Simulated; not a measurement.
The system is EuMg2Sb2.

```
CELL_PARAMETERS angstrom
4.69500 0.00000 0.00000
-2.34750 4.06599 0.00000
0.00000 0.00000 7.72400
ATOMIC_POSITIONS crystal
Eu 0.00000 0.00000 0.00000
Sb 0.33333 0.66667 0.25290
Sb 0.66667 0.33333 0.74710
Mg 0.66667 0.33333 0.36920
Mg 0.33333 0.66667 0.63080
```

Program: an electronic-structure code. Alike in all runs: potentials or basis built-in PAW; cell as given; cutoff (eV) 420.

Task: Order these runs on this cell by their pressure, lowest first.
A. level PBE; spin collinear, ferromagnetic start; k mesh 7 × 7 × 4; smearing gaussian 0.011 eV
B. level PBEsol; spin collinear, ferromagnetic start; k mesh 7 × 7 × 4; smearing fermi-dirac 0.05 eV; points for each segment of the path 14
C. level LDA; spin non-collinear, ferromagnetic start, SOC; k mesh 5 × 5 × 3; smearing fermi-dirac 0.05 eV; points for each segment of the path 14

Result: C (-2.9 GPa), B (-1.3 GPa), A (0.4 GPa).

Caveats: a cell with one magnetic atom can't hold antiferromagnetic order, which such compounds often take; the PAW data sets come from PBE, with cores solved anew for the run's functional, which leaves a small shift of forces and pressure (some runs); the thresholds are loose for stress (some runs).

Wall time of the runs with 5 atoms in the input: PBE single point, 11 s; PBEsol band structure, 24 s; LDA band structure with spin-orbit coupling, 2.5 min. They ran on 2 threads of Intel Xeon 6975P-C (Granite Rapids). Each time covers all that its run computed. The hosts were shared, and the program was a development build.
